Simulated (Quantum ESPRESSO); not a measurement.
Input of a Quantum ESPRESSO 7.5 run:

Contents of pw.in:

```
&CONTROL
  calculation = 'scf'
  prefix = 'pwscf'
  outdir = './tmp'
  pseudo_dir = './pseudo'
  tprnfor = .true.
  tstress = .true.
  disk_io = 'nowf'
/
&SYSTEM
  ibrav = 0
  nat = 2
  ntyp = 2
  ecutwfc = 79
  ecutrho = 317
  nbnd = 26
  input_dft = 'XC-000I-000I-150L-130L-000I-000I'
  occupations = 'smearing'
  smearing = 'fd'
  degauss = 0.00367493
  nosym = .true.
/
&ELECTRONS
  conv_thr = 4d-10
  electron_maxstep = 120
  mixing_beta = 0.5
/
ATOMIC_SPECIES
Ag   107.8682 Ag.upf
Rh   102.9055 Rh.upf
CELL_PARAMETERS angstrom
   2.7536906900    0.0140394300   -0.0232729800
  -1.3646868400    2.4115571000    0.0071373500
  -0.0402905400   -0.0089939400    4.8237566300
ATOMIC_POSITIONS crystal
Ag     0.9962464000    0.9997989200    0.5000677700
Rh     0.6704202700    0.3335344100    0.9999322300
K_POINTS automatic
11 11 6 0 0 0
```

Potentials or basis: PseudoDojo 0.5 SR PBE stringent.

Command:

```console
$ OMP_NUM_THREADS=1 pw.x -in pw.in > pw.out
```

(1) What does it give for the band gap on the k mesh?

(2) Predict the largest force.

(3) Estimate the pressure.

Answers

(1) none (metal or under the smearing width).

(2) 0.031 eV/Å.

(3) -13.3 GPa.

Caveat: the potentials were made for another functional, which shifts forces and pressure; SOGGA exchange is joined with the correlation of PBE here.

Time and hardware: the SOGGA single point behind this (2 atoms in its input) took 3.4 min of wall time on one thread of Intel Xeon Platinum 8488C (Sapphire Rapids). The host was shared with other jobs.
